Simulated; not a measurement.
**Property card for CsAu**

Level of theory: DFT r2SCAN, scalar-relativistic, plane waves, PAW.

Plane waves to 500 eV, a k mesh through Γ of 6×6×6 on the computed 2-atom cell and Gaussian smearing (0.02 eV); no spin polarisation.

The structure is relaxed at this level of theory with its symmetry kept.

```xyz
2
Lattice="4.2749 0.0000 0.0000 0.0000 4.2749 0.0000 0.0000 0.0000 4.2749" Properties=species:S:1:pos:R:3 pbc="T T T"
Cs    2.1374    2.1374    2.1374
Au    0.0000    0.0000    0.0000
```

- Space group: Pm-3m (No. 221)
- Volume per atom: 263.6 bohr³
- Formation energy from the elements' standard states (uncorrected): -0.359 eV/atom
- Generalised Kohn–Sham band gap: 1.32 eV, indirect from R to X
- Löwdin character of the top 1 eV of the valence band: Au 6s 84 %, Au 5d 8 %
- Electron masses at the edge by Cartesian direction of the standard setting (m_e; degenerate bands sorted by energy; no spin-orbit coupling): x: 0.42; y: 0.42; z: 0.15
- Hole masses at the edge by Cartesian direction of the standard setting (m_e; degenerate bands sorted by energy; no spin-orbit coupling): x: 0.21; y: 0.21; z: 0.21
- Bulk modulus: 14.0 GPa
- Its pressure derivative: 5.0
- Bader charges (e): Cs (1 in the cell) 0.77, Au (1 in the cell) -0.77

Spin-orbit coupling is left out, which matters for the bands of heavy elements.

Timing: 9 of the runs behind this needed 8 to 51 s of wall time each (median 11 s), on one thread of Intel Xeon at 2.5 GHz (Skylake/Cascade Lake), where recorded. Of these: r2SCAN single point (5 runs), 10 to 51 s each; r2SCAN cell relaxation, 40 s. Each time covers all that its run computed. Some hosts were shared, so the times are rough. The program was a development build.
